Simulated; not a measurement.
**Ca2Ta2O7 and a variant**

Base: an entry of the Crystallography Open Database (COD) whose atoms were relaxed with PBE, the cell held.

```
Ca Ta O
1.0
     0.00000    5.18500    5.18500
     5.18500    0.00000    5.18500
     5.18500    5.18500    0.00000
Ca Ta O
4 4 14
Direct
  0.62500 0.62500 0.62500
  0.12500 0.62500 0.62500
  0.62500 0.62500 0.12500
  0.62500 0.12500 0.62500
  0.12500 0.12500 0.12500
  0.62500 0.12500 0.12500
  0.12500 0.12500 0.62500
  0.12500 0.62500 0.12500
  0.50000 0.50000 0.50000
  0.75000 0.75000 0.75000
  0.80547 0.19453 0.19453
  0.44453 0.05547 0.44453
  0.19453 0.80547 0.80547
  0.05547 0.44453 0.05547
  0.19453 0.80547 0.19453
  0.44453 0.44453 0.05547
  0.80547 0.19453 0.80547
  0.05547 0.05547 0.44453
  0.44453 0.05547 0.05547
  0.19453 0.19453 0.80547
  0.05547 0.44453 0.44453
  0.80547 0.80547 0.19453
```

Atoms are numbered from 1 in the order listed; like atoms form one site, named after its first atom.

The numbers come from a DFT calculation (PBE, plane waves and PAW, scalar-relativistic, 420 eV cutoff, Γ-centred 4×4×4 k-points, Fermi–Dirac smearing 0.02 eV).

Gradients in 10²¹ V/m², for some of the sites:

```tsv
site	atoms	V_zz base	η base	V_zz variant	η variant
Ca3	3	-9.02	0.00	-8.72	0.12
Ca4	4	-9.02	0.00	-9.09	0.01
Ta5	5	10.53	0.00	10.60	0.11
Ta6	6	10.53	0.00	18.13	0.40
Ta7	7	10.53	0.00	10.69	0.10
Ta8	8	10.53	0.00	14.40	0.68
O9	9	0.00	–	-0.17	0.18
O11	11	-0.66	0.52	-0.69	0.10
O12	12	-0.66	0.52	-0.76	0.72
O14	14	-0.66	0.52	-0.93	0.51
O15	15	-0.66	0.52	-0.64	0.22
O16	16	-0.66	0.52	-0.90	0.82
O21	21	-0.66	0.52	-0.84	0.29
O22	22	-0.66	0.52	1.26	0.39
```

**Question.** Which change was made?
A. atom 22 (O) moved by 0.15 Å along (-0.121, -0.016, -0.088) Å
B. z compressed by 4 %, ions at fixed fractional positions
C. volume scaled by 1.01, ions at fixed fractional positions
D. volume scaled by 0.98, ions at fixed fractional positions

**Answer.** A. It leaves 22 symmetry-distinct sites where the base has 4, which no other option does. The largest change of V_zz along a kept axis is on Ta6, from 10.53 to 18.13. In per cent, |V_zz| changes by -3 to +1 on Ca, +1 to +72 on Ta, -3 to +40 on O (all sites that start above 0.5, bar those whose gradient vanishes or changes sign or whose main axis turns by over 40°). Where |V_zz| stays above 0.1 and the axes keep their order, η moves most on Ta8, from 0.00 to 0.68. On O22 the largest principal value lies along another axis in the second run, so the two V_zz can't be compared directly. The table leaves out 8 of the 22 sites, with |V_zz| up to 9.09; their tensors move by 0.17 at most along any direction. The statements above cover all sites.

At this cell the PBE pressure is 7 GPa, so with PBE the cell would grow if it were relaxed. Without spin–orbit coupling the gradients at and beside Ta can be off by some per cent, at some sites by more. With these PAW files V_zz is typically within 2 to 3 % of all-electron values, but misses above 10 % occur on Ta.
For the variant: The atoms aren't relaxed after the move (largest force 1.9 eV/Å).

Timing: 5 timed runs behind this (inputs of 22 atoms) needed 13 to 78 s of wall time each (median 21 s), on one thread of Intel Xeon 6975P-C (Granite Rapids). Launch command: `dft run input.yaml --threads 1 --pin off --max-ram 3072MiB --backend cpu --events-out ev --progress --plain --runs-dir out`. The hosts were shared, and the program was a development build.
